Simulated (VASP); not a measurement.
Runs of VASP 6.6.1 on CrSi8O18 (a cell with a defect). The cell holds a defect, 27 atoms: a = 14.749 Å, b = 8.515 Å, c = 5.408 Å, α = 90.00°, β = 90.00°, γ = 150.00°. 

```csv
spin,fixed moment (μB),gap on the mesh (eV),moment (μB),largest force (eV/Å)
"collinear, ferromagnetic start",-,2.71,2.00,6.43
off,-,0.49,-,6.12
"collinear, zero start",0,-,0.00,(a)
"collinear, ferromagnetic start",2,-,2.00,6.43
```

Alike in all rows: task single point; level PBEsol+U; potentials or basis VASP PAW PBE potentials, release 64 (Cr_pv, Si, O); Cr d U = 3 eV; cell as given; k mesh 2 × 3 × 3; cutoff (eV) 450; smearing gaussian 0.03 eV; the mesh is coarse, so values aren't converged.

Question: Fill in the values left out.

Answer: (a) 6.33.

Caveats: all runs use coarse meshes; the PAW data sets were made with another functional, which shifts forces and pressure a little; the total moment is fixed, so each spin has its own Fermi level (some runs).

A k mesh can miss the band edges.

Timing: 4 timed runs behind this (PBEsol+U single point; inputs of 27 atoms) needed 11 to 25 min of wall time each, on one MPI rank of AMD EPYC 9R45 (Zen 5). Launch command: `mpirun -np 1 vasp_std > vasp.out`. The hosts were shared, so the times are rough.
